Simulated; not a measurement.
RbPO3: Electrostatic potentials at the O nuclei

Cell: a computed structure from the Materials Project (it need not be an observed phase).

Space group Pnma (No. 62); a = 4.5178, b = 6.0976, c = 12.7585 Å.

```
site  Wyckoff  site symmetry       x       y       z
  Rb       4c            .m.  0.2280  0.7500  0.5954
   P       4c            .m.  0.6775  0.2500  0.6751
  O9       4c            .m.  0.3355  0.2500  0.7119
 O13       8d              1  0.2653  0.5398  0.3800
```

One atom of each set is listed.

Level of theory: DFT, r2SCAN, plane waves and PAW, scalar-relativistic, 500 eV cutoff, Γ-centred 5×4×2 k-points, Fermi–Dirac smearing 0.02 eV.

The potential at a nucleus is that of all electrons and the other nuclei. A higher potential binds the core electrons more strongly, so differences between sites of one element are the initial-state part of core-level shifts.

Q: Rank the O sites by the potential at the nucleus, lowest first, and give each against the lowest.
A. O13: 1 P at 1.48 Å; also 3 Rb at 2.86–3.04 Å
B. O9: 2 P at 1.61 Å, angle 133°

A: A (0.00 V), B (2.08 V).

Cost: the run behind this (20 atoms in its input) took 95 s of wall time on one thread of Arm Neoverse V2. The command was `dft run input.yaml --threads 1 --pin off --max-ram 2560MiB --backend cpu --events-out ev --progress --plain --runs-dir out`. The host was shared, so the time is rough. The program was a development build.
